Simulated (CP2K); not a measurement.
Runs of CP2K 2026.2 on TiSeS. It takes space group P3m1 (No. 156, trigonal). Conventional cell: a = 3.488 Å, b = 3.488 Å, c = 6.182 Å, α = 90.00°, β = 90.00°, γ = 120.00°. Around Se (site symmetry 3m) lie 3 Ti at 2.57 Å. Around Ti (site symmetry 3m) lie 3 S at 2.41 Å and 3 Se at 2.57 Å. Around S (site symmetry 3m) lie 3 Ti at 2.41 Å. The cell comes from a database or a generator and needn't be the stable form of this composition.

```tsv
task	level	potentials or basis	cell	k mesh	smearing	EPS_DEFAULT	k points reduced by the point group	NGRIDS	points a segment of the path (NPOINTS)	bands added on the path	gap on the mesh (eV)	pressure (GPa)	largest force (eV/Å)
band structure	TASK	POTENTIAL_UZH Se GTH-SCAN-q6, Ti GTH-SCAN-q12, S GTH-SCAN-q6; TZVP-MOLOPT-SCAN-GTH basis	as given	9 × 9 × 5	fermi-dirac 0.0259 eV	1.0E-9	yes	5	6	4	0.19	6.3	0.23
band structure	r2SCAN	POTENTIAL_UZH Se GTH-SCAN-q6, Ti GTH-SCAN-q12, S GTH-SCAN-q6; TZVP-MOLOPT-SCAN-GTH basis	as given	9 × 9 × 5	fermi-dirac 0.05 eV	1.0E-9	yes	5	8	6	none	0.0	0.03
band structure	SCAN	POTENTIAL_UZH Se GTH-SCAN-q6, Ti GTH-SCAN-q12, S GTH-SCAN-q6; TZVP-MOLOPT-SCAN-GTH basis	as given	9 × 9 × 5	fermi-dirac 0.05 eV	1.0E-10	yes	5	8	2	none	-0.5	-
band structure	LDA	GTH_POTENTIALS Se GTH-PADE-q6, Ti GTH-PADE-q12, S GTH-PADE-q6; TZVP-MOLOPT-PBE-GTH basis	as given	9 × 9 × 5	fermi-dirac 0.05 eV	1.0E-9	yes	4	10	6	none	(a)	(b)
relaxation of cell and atoms	LDA	GTH_POTENTIALS Se GTH-PADE-q6, Ti GTH-PADE-q12, S GTH-PADE-q6; TZVP-MOLOPT-PBE-GTH basis	relaxed	7 × 7 × 4	fermi-dirac 0.05 eV	1.0E-9	-	4	-	-	none	0.0	0.06
```

Alike in all rows: no spin polarisation.

Problem. Fill in the values left out.

Solution. (a) -4.9; (b) 0.25.

Caveats: the basis of atomic orbitals isn't converged, which shifts pressures, moduli and gaps; the potentials were made for another functional, which shifts forces and pressure (some runs); the forces don't sum to zero, a sign of grid noise (some runs); more than 0.5 GPa of stress was left at the end, so the final cell isn't listed (some runs).

A k mesh can miss the band edges, and the runs leave out spin-orbit coupling on Se.

A gap of «none» marks a metal or a gap under the smearing width.

Not every run made on this cell is shown here.

Wall times with 3 atoms in the input: LDA band structure, 27 s on 2 threads; r2SCAN band structure, 1.9 min on one thread; TASK band structure, 2 min on one thread; SCAN band structure, 2.5 min on one thread; LDA cell relaxation, 6.3 min on one thread. They ran on Arm Neoverse V1 or Arm Neoverse V2. Launch command of the longest: `OMP_NUM_THREADS=1 cp2k.psmp -i tises_vcrelax.inp -o tises_vcrelax.out`. The times give a sense of scale, and aren't a controlled comparison. The hosts were shared, so the times are rough.
